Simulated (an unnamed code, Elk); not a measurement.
Rh: Kohn–Sham core eigenvalues

```xyz
1
Lattice="0.0000 1.9016 1.9016 1.9016 0.0000 1.9016 1.9016 1.9016 0.0000" Properties=species:S:1:pos:R:3 pbc="T T T"
Rh    0.0000    0.0000    0.0000
```

The cell comes from COD entry 9008482, which wasn't checked; take it as a given geometry.

Theory: Elk 11.2.3 with local patches, DFT, PBE, all-electron APW+lo, Dirac cores, scalar-relativistic bands.

Settings: a Γ-centred 15×15×15 k mesh, Fermi–Dirac smearing of 0.0544 eV, R·Kmax = 8 on the mean sphere radius, lmax = 10, no spin polarisation; the unnamed code's LAPW agrees with Elk's plain run of this crystal in finding no gap (where the two part, Elk's levels and gaps are left out).

Levels are Kohn–Sham eigenvalues in eV below the Fermi level. Cores are solved by the Dirac equation on point nuclei, without Breit or QED terms; the bands are scalar-relativistic. These are initial-state values: measured binding energies are usually larger (except deep s levels of the heaviest atoms), while splittings and shifts carry over better.

Rh (sphere radius 2.34 bohr, 43.33 e inside): 1s 23023.3, 2s 3334.3, 2p1/2 3086.8, 2p3/2 2942.2, 3s 593.03, 3p1/2 496.19, 3p3/2 471.30, 3d3/2 299.92, 3d5/2 295.01

What are the spin–orbit splittings of the core shells of Rh?

2p 144.6 eV, 3p 24.9 eV, 3d 4.9 eV.

Shifts from these values (positive: deeper below the Fermi level) under changes of the run:

| change | Rh 1s (eV) | Rh 3d5/2 (eV) |
| --- | --- | --- |
| volume scaled by 0.9405 | +0.08 | +0.11 |
| volume scaled by 1.03 | -0.04 | -0.05 |
| volume scaled by 1.06 | -0.08 | -0.11 |
| functional LDA | -30.01 | +0.19 |
| volume scaled by 0.94 | +0.08 | +0.11 |
| volume scaled by 0.98 | +0.03 | +0.04 |
| volume scaled by 1.01 | -0.01 | -0.02 |
| volume scaled by 1.04 | -0.05 | -0.07 |
| volume scaled by 0.96 | +0.05 | +0.07 |
| volume scaled by 0.99 | +0.01 | +0.02 |
| volume scaled by 1.02 | -0.03 | -0.04 |

Wall-clock times: unnamed code, 13 s, on one thread of Arm Neoverse N1 (where recorded). The times give a sense of scale. Some hosts were shared, so the times are rough. The unnamed code was a development build.
